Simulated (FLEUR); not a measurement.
Runs of FLEUR MaX-R8.1 (later development tree) on SiC (Moissanite 3C). It takes space group F-43m (No. 216, cubic). Conventional cell: a = 4.358 Å, b = 4.358 Å, c = 4.358 Å, α = 90.00°, β = 90.00°, γ = 90.00°. Around Si (site symmetry -43m) lie 4 C at 1.89 Å. Around C (site symmetry -43m) lie 4 Si at 1.89 Å. 

```tsv
task	level	k mesh	gmax	muffin-tin radii	lnonsphr	max iterations	mixing factor	kmax	mesh quality	gap on the mesh (eV)	V0 of scaled cells (Å³/atom)	B0 (GPa)
band structure	PBEsol	10 × 10 × 10	17.2 1/bohr	Si 1.77, C 1.53 bohr	Si 8, C 8	60	0.05	5.54 1/bohr	not flagged	1.24	-	-
equation of state	r2SCAN	10 × 10 × 10	17.7 1/bohr	Si 1.72, C 1.49 bohr	-	-	-	5.7 1/bohr	not flagged	-	10.34	226
single point	PBE	10 × 10 × 10	17.7 1/bohr	Si 1.72, C 1.49 bohr	-	60	0.05	5.7 1/bohr	not flagged	1.36	-	-
single point	PBE0	5 × 5 × 5	17.2 1/bohr	Si 1.77, C 1.53 bohr	-	30	0.05	5.54 1/bohr	coarse	3.50	-	-
equation of state	SCAN	10 × 10 × 10	17.7 1/bohr	Si 1.72, C 1.49 bohr	-	-	-	5.7 1/bohr	not flagged	-	10.32	226
band structure	SCAN	10 × 10 × 10	17.2 1/bohr	Si 1.77, C 1.53 bohr	-	60	0.05	5.54 1/bohr	not flagged	1.70	-	-
band structure	r2SCAN	10 × 10 × 10	17.2 1/bohr	Si 1.77, C 1.53 bohr	Si 8, C 8	80	0.05	5.54 1/bohr	not flagged	1.73	-	-
equation of state	r2SCAN	10 × 10 × 10	17.7 1/bohr	Si 1.72, C 1.49 bohr	Si 8, C 8	-	-	5.7 1/bohr	not flagged	-	10.34	226
single point	PBEsol	10 × 10 × 10	17.7 1/bohr	Si 1.72, C 1.49 bohr	Si 8, C 8	60	0.05	5.7 1/bohr	not flagged	1.24	-	-
band structure	WC	10 × 10 × 10	17.2 1/bohr	Si 1.77, C 1.53 bohr	-	60	0.05	5.54 1/bohr	not flagged	(a)	-	-
band structure	PBE	10 × 10 × 10	17.2 1/bohr	Si 1.77, C 1.53 bohr	-	60	0.05	5.54 1/bohr	not flagged	1.36	-	-
band structure	r2SCAN	10 × 10 × 10	17.2 1/bohr	Si 1.77, C 1.53 bohr	-	60	0.05	5.54 1/bohr	not flagged	1.73	-	-
```

Alike in all rows: potentials or basis all-electron, FLAPW; no spin polarisation; cell as given; smearing fermi-dirac 0.05 eV.

**Question.** Fill in the values left out.

**Answer.** (a) 1.28.

Caveats: some runs use coarse meshes; the meta-GGA is that of a development version, with a GGA for the radial functions and cores and without core tails (some runs); core states are solved in the semilocal potential (some runs); an odd mesh through Γ misses points on the zone boundary, where band edges often lie (some runs).

Not every run made on this cell is shown here.

Run times: 9 of the runs behind this (FLEUR; inputs of 2 atoms) took 55 s to 9.9 min of wall time each (median 92 s), on 1 to 2 threads of various Arm Neoverse and Intel Xeon processors. For example: WC band structure, 55 s on one thread; PBE band structure, 82 s on one thread; PBEsol single point, 92 s on one thread; SCAN band structure, 1.7 min on one thread; r2SCAN band structure (2 runs), 86 s to 2.9 min each on one thread; PBE0 single point, 9.9 min on 2 threads. Launch command of the longest: `inpgen -f crystal.txt -profile fastHighL; OMP_NUM_THREADS=2 fleur -warn_only`. This isn't a like-for-like benchmark. The hosts were shared, so the times are rough.
